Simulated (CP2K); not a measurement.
# CSO in CP2K: the effect of pseudo set

Crystal: CSO.

```
S O C
1.0
     4.30834    0.00000    0.00000
    -0.72857    4.24629    0.00000
    -0.72857   -0.86423    4.15741
S O C
1 1 1
Direct
  0.54100 0.54100 0.54100
  0.99149 0.99149 0.99149
  0.79770 0.79770 0.79770
```

The cell comes from a database or a generator and needn't be the stable form of this composition.

Alike in all runs:

* Program: CP2K 2026.2
* Task: single point
* Functional: PBE
* Density cutoff: 8163 eV
* k mesh: 7 × 7 × 7
* Occupations: fermi-dirac, width 0.05 eV
* Spin: no spin polarisation

| pseudo set | gap on the mesh (eV) | pressure (GPa) | largest force (eV/Å) |
| --- | --- | --- | --- |
| PBE | 5.08 | 0.6 | 0.27 |
| PADE | 5.04 | -1.1 | 0.81 |
| BLYP | 5.06 | 0.6 | 0.28 |
| SCAN | ? | ? | ? |
| PBE0 | 5.08 | 0.5 | 0.20 |

Question: What does the run with pseudo set SCAN give?

Answer: gap on the mesh 5.07 eV; pressure 0.3 GPa; largest force 0.14 eV/Å.

Caveats: an odd mesh through Γ misses points on the zone boundary, where band edges often lie; the basis of atomic orbitals isn't converged, which shifts pressures, moduli and gaps; the potentials were made for another functional, which shifts forces and pressure (some runs).

Cost: 5 timed runs behind this (PBE single point; inputs of 3 atoms) took 16 s of wall time each, on one thread of Arm Neoverse N1. Launch command: `OMP_NUM_THREADS=1 cp2k.psmp -i cso_scf.inp -o cso_scf.out`. The hosts were shared with other jobs, which can slow a run.
